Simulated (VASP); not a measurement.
# VO2 (C2/m) in VASP: band structure with PBE

Aim: the band structure of VO2 with PBE.

Everything below comes from runs of VASP 6.6.1. Logs are shortened: lines on timing, memory, paths and dates and some standing lists are left out, and cuts for length are marked.

### 1 Starting point

Symmetry: C2/m, No. 12, monoclinic system. The conventional cell has a = 12.030 Å, b = 3.693 Å, c = 6.420 Å, α = 90.00°, β = 106.10°, γ = 90.00°. V (site symmetry m) has 5 O at 1.83 to 1.92 Å as nearest neighbours. V (site symmetry m) has 1 O at 1.66 Å as nearest neighbours. O (site symmetry m) is surrounded by 4 V at 1.97 to 2.18 Å. Around O (site symmetry m) lie 3 V at 1.83 to 1.96 Å. O (site symmetry m) has 1 V at 1.66 Å as nearest neighbours. O (site symmetry m) is surrounded by 3 V at 1.92 to 1.97 Å.

### 2 Band structure, PBE, collinear spin, ferromagnetic start

Input file INCAR:

```
  PREC = Accurate
  ENCUT = 500
  EDIFF = 1E-6
  ISMEAR = -1
  SIGMA = 0.05
  LREAL = False
  LASPH = True
  NELM = 150
  ALGO = Normal
  ISIF = 2
  LWAVE = False
  LCHARG = False
  ISPIN = 2
  MAGMOM = 2 2 2 2 0 0 0 0 0 0 0 0
  LORBIT = 11
  LMAXMIX = 4
  GGA = PE
  NBANDS = 50
```

Input file KPOINTS:

```
Automatic mesh
0
Gamma
  6 6 4
```

Input file POSCAR:

```
VO2
1.0
    6.0150000000     -1.8465000000      0.0000000000
    6.0150000000      1.8465000000      0.0000000000
   -1.7803600742      0.0000000000      6.1682021697
V O
4 8
Direct
    0.0980000000      0.0980000000      0.7000000000
    0.9020000000      0.9020000000      0.3000000000
    0.1950000000      0.1950000000      0.2750000000
    0.8050000000      0.8050000000      0.7250000000
    0.2620000000      0.2620000000      0.6270000000
    0.7380000000      0.7380000000      0.3730000000
    0.0660000000      0.0660000000      0.4050000000
    0.9340000000      0.9340000000      0.5950000000
    0.1370000000      0.1370000000      0.0090000000
    0.8630000000      0.8630000000      0.9910000000
    0.3580000000      0.3580000000      0.2710000000
    0.6420000000      0.6420000000      0.7290000000
```

Input file KPOINTS_OPT:

```
path GYFLI,I1ZF1,YX1,XGN,MG
10
line-mode
reciprocal
 0.0000000000  0.0000000000  0.0000000000  G
 0.5000000000  0.5000000000  1.0000000000  Y

 0.5000000000  0.5000000000  1.0000000000  Y
-0.9147965340 -0.9147965340  2.0667543307  F

-0.9147965340 -0.9147965340  2.0667543307  F
 0.5000000000  0.5000000000  0.5000000000  L

 0.5000000000  0.5000000000  0.5000000000  L
 0.2887847709  0.7112152291  0.5000000000  I

-0.2887847709  0.2887847709 -0.5000000000  I1
 0.0000000000  0.0000000000 -0.5000000000  Z

 0.0000000000  0.0000000000 -0.5000000000  Z
 1.9147965340  1.9147965340 -1.0667543307  F1

 0.5000000000  0.5000000000  1.0000000000  Y
 0.3916623650  0.6083376350  1.0000000000  X1

-0.3916623650  0.3916623650  0.0000000000  X
 0.0000000000  0.0000000000  0.0000000000  G

 0.0000000000  0.0000000000  0.0000000000  G
 0.0000000000  0.5000000000  0.5000000000  N

 0.0000000000  0.5000000000  0.0000000000  M
 0.0000000000  0.0000000000  0.0000000000  G
```

Potentials or basis: VASP PAW PBE potentials, release 64 (V, O).

On the command line:

```bash
cat potpaw_PBE.64/V/POTCAR potpaw_PBE.64/O/POTCAR > POTCAR
mpirun -np 1 vasp_std > vasp.out
```

OUTCAR:

```text
PREC = Accurate
   ENCUT = 500
   EDIFF = 1E-6
   ISMEAR = -1
   LREAL = False
   LASPH = True
   NELM = 150
   ISIF = 2
   ISPIN = 2
   LORBIT = 11
   GGA = PE

 ion  position               nearest neighbor table
   1  0.098  0.098  0.700-   7 1.83   8 1.90   9 1.91  12 1.92  12 1.92   5 2.15   2 2.97   4 3.07
                             4 3.07
   2  0.902  0.902  0.300-   8 1.83   7 1.90  10 1.91  11 1.92  11 1.92   6 2.15   1 2.97   3 3.07
                             3 3.07
   3  0.195  0.195  0.275-   9 1.66   7 1.96  11 1.97   6 1.97   6 1.97   5 2.18   2 3.07   2 3.07

   4  0.805  0.805  0.725-  10 1.66   8 1.96  12 1.97   5 1.97   5 1.97   6 2.18   1 3.07   1 3.07

   5  0.262  0.262  0.627-   4 1.97   4 1.97   1 2.15   3 2.18
   6  0.738  0.738  0.373-   3 1.97   3 1.97   2 2.15   4 2.18
   7  0.066  0.066  0.405-   1 1.83   2 1.90   3 1.96
   8  0.934  0.934  0.595-   2 1.83   1 1.90   4 1.96
   9  0.137  0.137  0.009-   3 1.66   1 1.91
  10  0.863  0.863  0.991-   4 1.66   2 1.91
  11  0.358  0.358  0.271-   2 1.92   2 1.92   3 1.97
  12  0.642  0.642  0.729-   1 1.92   1 1.92   4 1.97

  LATTYP: Found a base centered monoclinic cell.
 ALAT       =    12.0300000000
 B/A-ratio  =     0.3069825436
 C/A-ratio  =     0.5336658354
 COS(beta)  =    -0.2773146533

  Lattice vectors:

 A1 = (   6.0150000000,  -1.8465000000,   0.0000000000)
 A2 = (   6.0150000000,   1.8465000000,   0.0000000000)
 A3 = (  -1.7803600742,   0.0000000000,   6.1682021697)

Analysis of symmetry for initial positions (statically):
=====================================================================
 Subroutine PRICEL returns:
 Original cell was already a primitive cell.

 Routine SETGRP: Setting up the symmetry group for a
 base centered monoclinic supercell.

 Subroutine GETGRP returns: Found  4 space group operations
 (whereof  4 operations were pure point group operations)
 out of a pool of  4 trial point group operations.

The static configuration has the point symmetry C_2h.

Analysis of symmetry for dynamics (positions and initial velocities):
=====================================================================
 Subroutine PRICEL returns:
 Original cell was already a primitive cell.

 Routine SETGRP: Setting up the symmetry group for a
 base centered monoclinic supercell.

 Subroutine GETGRP returns: Found  4 space group operations
 (whereof  4 operations were pure point group operations)
 out of a pool of  4 trial point group operations.

The dynamic configuration has the point symmetry C_2h.

Analysis of structural, dynamic, and magnetic symmetry:
=====================================================================
 Subroutine PRICEL returns:
 Original cell was already a primitive cell.

 Routine SETGRP: Setting up the symmetry group for a
 base centered monoclinic supercell.

 Subroutine GETGRP returns: Found  4 space group operations
 (whereof  4 operations were pure point group operations)
 out of a pool of  4 trial point group operations.

The overall configuration has the point symmetry C_2h.

 Subroutine INISYM returns: Found  4 space group operations
 (whereof  4 operations are pure point group operations),
 and found     1 'primitive' translations

----------------------------------------------------------------------------------------

                                     Primitive cell

  volume of cell :     137.0167

  direct lattice vectors                    reciprocal lattice vectors
     6.015000000 -1.846500000  0.000000000     0.083125520 -0.270782562  0.023992948
     6.015000000  1.846500000  0.000000000     0.083125520  0.270782562  0.023992948
    -1.780360074  0.000000000  6.168202170     0.000000000  0.000000000  0.162121794

  length of vectors
     6.292041580  6.292041580  6.420000000     0.284268727  0.284268727  0.162121794

  position of ions in fractional coordinates (direct lattice)
     0.098000000  0.098000000  0.700000000
     0.902000000  0.902000000  0.300000000
     0.195000000  0.195000000  0.275000000
     0.805000000  0.805000000  0.725000000
     0.262000000  0.262000000  0.627000000
     0.738000000  0.738000000  0.373000000
     0.066000000  0.066000000  0.405000000
     0.934000000  0.934000000  0.595000000
     0.137000000  0.137000000  0.009000000
[... 73 lines left out ...]
   number of dos      NEDOS =    301   number of ions     NIONS =     12
   total plane-waves  NPLWV = 110592
   dimension x,y,z NGX =    48 NGY =   48 NGZ =   48
   dimension x,y,z NGXF=    96 NGYF=   96 NGZF=   96
   ions per type =               4   8
   NGX,Y,Z   is equivalent  to a cutoff of  12.68, 12.68, 12.43 a.u.
   NGXF,Y,Z  is equivalent  to a cutoff of  25.36, 25.36, 24.86 a.u.
 SYSTEM =  unknown system
   PREC   = accura    normal or accurate (medium, high low for compatibility)
   ISTART =      0    job   : 0-new  1-cont  2-samecut
   ICHARG =      2    charge: 1-file 2-atom 10-const
   ISPIN  =      2    spin polarized calculation?
   LNONCOLLINEAR =      F non collinear calculations
   LSORBIT =      F    spin-orbit coupling
   LASPH  =      T    aspherical Exc in radial PAW
   ENCUT  =  500.0 eV  36.75 Ry    6.06 a.u.  11.47 11.47 11.71*2*pi/ulx,y,z
   NELM   =    150;   NELMIN=  2; NELMDL= -5     # of ELM steps
   EDIFF  = 0.1E-05   stopping-criterion for ELM
   LREAL  =      F    real-space projection
   EDIFFG = 0.1E-04   stopping-criterion for IOM
   NSW    =      0    number of steps for IOM
   IBRION =     -1    ionic relax: 0-MD 1-quasi-New 2-CG
   NFREE  =      0    steps in history (QN), initial steepest desc. (CG)
   ISIF   =      2    stress and relaxation
   ISYM   =      2    0-nonsym 1-usesym 2-fastsym
   POTIM  = 0.5000    time-step for ionic-motion
   TEBEG  =    0.0;   TEEND  =   0.0 temperature during run
   PSTRESS=    0.0 pullay stress
   NELECT =      68.0000    total number of electrons
   NUPDOWN=      -1.0000    fix difference up-down
   EMIN   =  10.00;   EMAX   =-10.00  energy-range for DOS
   EFERMI =   0.00;   METHOD = LEGACY
   ISMEAR =    -1;   SIGMA  =   0.05  broadening in eV -4-tet -1-fermi 0-gaus
   EFERMI_NEDOS =   21; number of points for ismear=-14 and -15
   IALGO  =     38    algorithm
   IMIX   =      4    mixing-type and parameters
     AMIX     =   0.40;   BMIX     =  1.00
     AMIX_MAG =   1.60;   BMIX_MAG =  1.00
  volume/ion in A,a.u.               =      11.42        77.05
  Fermi-wavevector in a.u.,A,eV,Ry     =   1.296144  2.449357 22.857645  1.679990
  Thomas-Fermi vector in A             =   2.427619
   LORBIT       =     11    0 simple, 1 ext, 2 COOP (PROOUT), +10 PAW based schemes
   GGA     = PE    functional components
   LHFCALC =     F    Hartree Fock is set to
   AEXX    =    0.0000 exact exchange contribution
   IVDW    =     0    specifies the selected vdW correction
   LEPSILON=     F    determine dielectric tensor
   LRPA    =     F    only Hartree local field effects (RPA)
 spin polarized calculation
  energy-cutoff  :      500.00
  volume of cell :      137.02
 maximum number of plane-waves:      3502
 NGX is ok and might be reduce to    48
   NGX = 23   NGY = 23   NGZ = 23

 number of electron      68.0000019 magnetization       4.0000318

 Free energy of the ion-electron system (eV)
  ---------------------------------------------------
  ext. energy  EPLUGINS =         0.00000000
  ---------------------------------------------------
  free energy    TOTEN  =      -102.13589990 eV

  energy without entropy =     -102.09660597  energy(sigma->0) =     -102.11625294

 E-fermi :   3.5989     XC(G=0): -10.4596

 val. band max:        3.5958010381   @ k =   0.3333   0.1667   0.2500
 cond. band min:       3.5990740021   @ k =   0.0000   0.0000   0.2500
 fundamental gap:      0.0032729640
 Fermi energy:         3.5988812539

 spin component 1

 k-point     1 :       0.0000    0.0000    0.0000
  band No.  band energies     occupation
      1     -16.6119      1.00000
      2     -15.4904      1.00000
      3     -15.3377      1.00000
      4     -15.2326      1.00000
      5     -15.1499      1.00000
      6     -14.8973      1.00000
[... 1165 lines left out ...]
     45       5.7043      0.00000
     46       5.8546      0.00000

 [... further k-points ...]

 spin component 2

 k-point     1 :       0.0000    0.0000    0.0000
  band No.  band energies     occupation
      1     -16.6598      1.00000
      2     -15.5603      1.00000
      3     -15.4144      1.00000
      4     -15.3176      1.00000
      5     -15.2354      1.00000
      6     -15.0074      1.00000
[... 1165 lines left out ...]
     45       6.2306      0.00000
     46       6.4508      0.00000

 [... further k-points ...]

 [bands above 46 left out]

------------------------ aborting loop because EDIFF is reached ----------------------------------------

  FORCE on cell =-STRESS in cart. coord.  units (eV):
  Direction    XX          YY          ZZ          XY          YZ          ZX
  --------------------------------------------------------------------------------------
  -------------------------------------------------------------------------------------
  Total        1.0016514     -1.2475870     13.5469965      0.0000000      0.0000000      0.8871114
  in kB       11.7126086    -14.5884071    158.4090762      0.0000000      0.0000000     10.3732581
  external PRESSURE =      51.8444259 kB  Pullay stress =       0.0000000 kB

 VOLUME and BASIS-vectors are now :
 -----------------------------------------------------------------------------
  energy-cutoff  :      500.00
  volume of cell :      137.02
      direct lattice vectors                 reciprocal lattice vectors
     6.015000000 -1.846500000  0.000000000     0.083125520 -0.270782562  0.023992948
     6.015000000  1.846500000  0.000000000     0.083125520  0.270782562  0.023992948
    -1.780360074  0.000000000  6.168202170     0.000000000  0.000000000  0.162121794

 POSITION                                       TOTAL-FORCE (eV/Angst)
 -----------------------------------------------------------------------------------
     -0.06731      0.00000      4.31774         0.519502      0.000000      0.434687
     10.31695      0.00000      1.85046        -0.519502      0.000000     -0.434687
      1.85625      0.00000      1.69626         0.734187      0.000000      2.544642
      8.39339      0.00000      4.47195        -0.734187      0.000000     -2.544642
      2.03557      0.00000      3.86746         0.339584      0.000000      1.972565
      8.21407      0.00000      2.30074        -0.339584      0.000000     -1.972565
      0.07293      0.00000      2.49812         0.168429      0.000000     -3.244402
     10.17671      0.00000      3.67008        -0.168429      0.000000      3.244402
      1.63209      0.00000      0.05551        -0.815268      0.000000     -0.778111
      8.61755      0.00000      6.11269         0.815268      0.000000      0.778111
      3.82426      0.00000      1.67158         0.115884      0.000000      0.151202
      6.42538      0.00000      4.49662        -0.115884      0.000000     -0.151202
 -----------------------------------------------------------------------------------
    total drift:                                0.000000     -0.000000     -0.000000

  FREE ENERGIE OF THE ION-ELECTRON SYSTEM (eV)
  ---------------------------------------------------
  free  energy   TOTEN  =      -102.1358999036 eV

  energy  without entropy=     -102.0966059673  energy(sigma->0) =     -102.11625294

 total charge

# of ion       s       p       d       tot
------------------------------------------
    1        0.536   1.014   3.629   5.179
    2        0.536   1.014   3.629   5.179
    3        0.562   1.035   3.731   5.328
    4        0.562   1.035   3.731   5.328
    5        1.572   3.454   0.000   5.027
    6        1.572   3.454   0.000   5.027
    7        1.576   3.488   0.000   5.064
    8        1.576   3.488   0.000   5.064
    9        1.589   3.444   0.000   5.033
   10        1.589   3.444   0.000   5.033
   11        1.572   3.463   0.000   5.035
   12        1.572   3.463   0.000   5.035
--------------------------------------------------
tot         14.814  31.796  14.719  61.330

 magnetization (x)

# of ion       s       p       d       tot
------------------------------------------
    1        0.015   0.018   1.228   1.261
    2        0.015   0.018   1.228   1.261
    3        0.010   0.013   0.900   0.923
    4        0.010   0.013   0.900   0.923
    5       -0.001  -0.031   0.000  -0.032
    6       -0.001  -0.031   0.000  -0.032
    7       -0.003  -0.073   0.000  -0.076
    8       -0.003  -0.073   0.000  -0.076
    9       -0.002  -0.085   0.000  -0.087
   10       -0.002  -0.085   0.000  -0.087
   11       -0.001  -0.052   0.000  -0.053
   12       -0.001  -0.052   0.000  -0.053
--------------------------------------------------
tot          0.034  -0.419   4.256   3.872
```

It took 32 min on 1 thread of Intel Xeon Platinum 8488C (Sapphire Rapids), shared host; peak memory 0.82 GiB.

Results:

```yaml
Free_energy: -102.1359 eV
Pressure: 5.2 GPa
Largest_force: 3.249 eV/Å
Band_gap_along_the_path: none (metal or under the smearing width)
Net_moment: 4.00 μB per cell
Site_moments: V +1.26, +0.92; O -0.03, -0.08, -0.09, -0.05 μB
Valence_electrons_inside_the_program's_atomic_spheres: V 5.18, 5.33; O 5.03, 5.06, 5.04
```

Forces in eV/Å, atoms in the order of the input:
```
V    0.520  0.000  0.435
V   -0.520  0.000 -0.435
V    0.734  0.000  2.545
V   -0.734  0.000 -2.545
O    0.340  0.000  1.973
O   -0.340  0.000 -1.973
O    0.168  0.000 -3.244
O   -0.168  0.000  3.244
O   -0.815  0.000 -0.778
O    0.815  0.000  0.778
O    0.116  0.000  0.151
O   -0.116  0.000 -0.151
```

Stress tensor (GPa, compression positive):
```
 1.17  0.00  1.04
 0.00 -1.46  0.00
 1.04  0.00 15.84
```

Caveat: semilocal functionals often make such compounds metallic where correlation or magnetic order opens a gap, which also shifts bond lengths; forces of over 1 eV/Å show positions far from the minimum, so gaps and moduli don't describe the material at rest.
